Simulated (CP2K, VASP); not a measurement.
Given: the input of a run of VASP 6.6.1 on Nb2AsC. The cell comes from a database or a generator and needn't be the stable form of this composition.

File INCAR:

```
PREC = Accurate
ENCUT = 500
EDIFF = 1E-6
ISMEAR = 0
SIGMA = 0.05
LREAL = F
LASPH = T
NELM = 60
ALGO = Normal
ISIF = 2
LWAVE = F
LCHARG = F
GGA = CA
```

The input KPOINTS:

```
regular mesh
0
Gamma
  9 9 3
```

Contents of POSCAR:

```
Nb2AsC
3.3572
    1.000012414244      0.000000000000      0.000000000000
   -0.500006207107      0.866036154831      0.000000000000
    0.000000000000      0.000000000000      3.554139273800
Nb As C
4 2 2
Direct
    0.3333333333      0.6666666667      0.0946661600
    0.6666666667      0.3333333333      0.5946661600
    0.6666666667      0.3333333333      0.9053338400
    0.3333333333      0.6666666667      0.4053338400
    0.3333333333      0.6666666667      0.7500000000
    0.6666666667      0.3333333333      0.2500000000
    0.0000000000      0.0000000000      0.0000000000
    0.0000000000      0.0000000000      0.5000000000
```

Potentials or basis: VASP PAW LDA potentials, release 64 (Nb_pv, As, C).

Run with:

```sh
$ cat potpaw_LDA.64/Nb_pv/POTCAR potpaw_LDA.64/As/POTCAR potpaw_LDA.64/C/POTCAR > POTCAR
$ mpirun -np 1 vasp_std > vasp.out
```

Question: Translate it to CP2K 2026.2. Potentials or basis there: GTH_POTENTIALS Nb GTH-PADE-q13, As GTH-PADE-q5, C GTH-PADE-q4; TZVP-MOLOPT-PBE-GTH basis.

Answer: As run (cutoffs and basis follow the program's own potentials, and thresholds, step limits or extra output files can differ):

File nb2asc_scf.inp:

```
&GLOBAL
  PROJECT nb2asc_scf
  RUN_TYPE ENERGY_FORCE
  PRINT_LEVEL LOW
&END GLOBAL
&FORCE_EVAL
  METHOD QS
  STRESS_TENSOR ANALYTICAL
  &DFT
    BASIS_SET_FILE_NAME BASIS_MOLOPT_UZH
    POTENTIAL_FILE_NAME GTH_POTENTIALS
    &MGRID
      CUTOFF 450
      REL_CUTOFF 60
      NGRIDS 4
    &END MGRID
    &QS
      METHOD GPW
      EPS_DEFAULT 1.0E-10
    &END QS
    &KPOINTS
      SCHEME MONKHORST-PACK 9 9 3
      GAMMA_CENTERED T
      SYMMETRY T
      SYMMETRY_BACKEND SPGLIB
    &END KPOINTS
    &SCF
      SCF_GUESS ATOMIC
      EPS_SCF 1.0E-6
      MAX_SCF 100
      ADDED_MOS 34
      CHOLESKY OFF
      EPS_EIGVAL 1.0E-7
      &DIAGONALIZATION ON
        ALGORITHM STANDARD
      &END DIAGONALIZATION
      &MIXING ON
        METHOD BROYDEN_MIXING
        ALPHA 0.4
        BETA 1.5
        NBUFFER 8
      &END MIXING
      &SMEAR ON
        METHOD GAUSSIAN
        SIGMA [eV] 0.05
      &END SMEAR
    &END SCF
    &XC
      &XC_FUNCTIONAL
        &LDA_X
        &END LDA_X
        &LDA_C_PW
        &END LDA_C_PW
      &END XC_FUNCTIONAL
    &END XC
    &PRINT
      &KPOINTS ON
      &END KPOINTS
      &MULLIKEN ON
      &END MULLIKEN
      &MO ON
        ENERGIES T
        OCCUPATION_NUMBERS T
        &EACH
          QS_SCF 0
        &END EACH
        ADD_LAST NUMERIC
      &END MO
      &E_DENSITY_CUBE ON
        STRIDE 1
      &END E_DENSITY_CUBE
      &V_HARTREE_CUBE ON
        STRIDE 1
      &END V_HARTREE_CUBE
      &ELF_CUBE ON
        STRIDE 1
      &END ELF_CUBE
    &END PRINT
  &END DFT
  &SUBSYS
    &CELL
      A 3.3572416771 0.0000000000 0.0000000000
      B -1.6786208385 2.9074565790 0.0000000000
      C 0.0000000000 0.0000000000 11.9319563700
      PERIODIC XYZ
    &END CELL
    &COORD
      Nb  -0.0000000001 1.9383043861 1.1295524908
      Nb  1.6786208387 0.9691521929 7.0955306758
      Nb  1.6786208387 0.9691521929 10.8024038792
      Nb  -0.0000000001 1.9383043861 4.8364256942
      As  -0.0000000001 1.9383043861 8.9489672775
      As  1.6786208387 0.9691521929 2.9829890925
      C   0.0000000000 0.0000000000 0.0000000000
      C   0.0000000000 0.0000000000 5.9659781850
    &END COORD
    &KIND Nb
      BASIS_SET TZVP-MOLOPT-PBE-GTH-q13
      POTENTIAL GTH-PADE-q13
    &END KIND
    &KIND As
      BASIS_SET TZVP-MOLOPT-PBE-GTH-q5
      POTENTIAL GTH-PADE-q5
    &END KIND
    &KIND C
      BASIS_SET TZVP-MOLOPT-PBE-GTH-q4
      POTENTIAL GTH-PADE-q4
    &END KIND
    &PRINT
      &ATOMIC_COORDINATES ON
      &END ATOMIC_COORDINATES
      &CELL ON
      &END CELL
    &END PRINT
  &END SUBSYS
  &PRINT
    &FORCES ON
    &END FORCES
    &STRESS_TENSOR ON
    &END STRESS_TENSOR
  &END PRINT
&END FORCE_EVAL
```

Potentials or basis: GTH_POTENTIALS Nb GTH-PADE-q13, As GTH-PADE-q5, C GTH-PADE-q4; TZVP-MOLOPT-PBE-GTH basis.

Launch:

```sh
$ OMP_NUM_THREADS=1 cp2k.psmp -i nb2asc_scf.inp -o nb2asc_scf.out
```

Both were run:

|  | VASP | CP2K |
| --- | --- | --- |
| Pressure | -8.7 GPa | -10.6 GPa |
| Largest force | 0.265 eV/Å | 0.314 eV/Å |

The potentials hold 62 and 70 valence electrons a cell.

The two programs' LDA may be different fits to the electron gas.

Pressure is positive in compression.

Wall times: LDA single point in CP2K, 3.1 min on one thread of Arm Neoverse V1. The hosts were shared, so the times are rough.
